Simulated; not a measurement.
Free-standing sheet of GaSe, relaxed with PBE+D3(BJ):

```xyz
4
Lattice="3.7703 0.0000 0.0000 -1.8852 3.2652 0.0000 0.0000 0.0000 35.5903" Properties=species:S:1:pos:R:3 pbc="T T F"
Se    0.0000    2.1768   15.3914
Ga    1.8852    1.0884   16.5729
Ga    1.8852    1.0884   19.0184
Se    0.0000    2.1768   20.1999
```

Method: DFT PBE+D3(BJ), scalar-relativistic, plane waves, PAW. Cutoff 420 eV; k points 9×9×1 on the computed 4-atom cell (Γ-centred); Gaussian smearing, width 0.02 eV; no spin polarisation. The sheet is isolated along c (Coulomb cut-off).

```json
{
  "Band gap on the sampled k points": "2.05 eV",
  "Least direct gap": "2.15 eV",
  "Ionisation potential from the Kohn-Sham band edge": "5.83 eV",
  "Electron affinity from the Kohn-Sham band edge": "3.78 eV"
}
```

Q: What does r2SCAN give at the same atoms (9×9×1 mesh, 500 eV)?

A: Band gap on the sampled k points 2.55 eV; least direct gap 2.64 eV; ionisation potential from the Kohn-Sham band edge 6.12 eV; electron affinity from the Kohn-Sham band edge 3.56 eV.

Wall times with 4 atoms in the input: r2SCAN single point, 43 s; PBE+D3(BJ) single point, 74 s. They ran on 2 threads (processor not recorded). This isn't a like-for-like benchmark. The program was a development build.
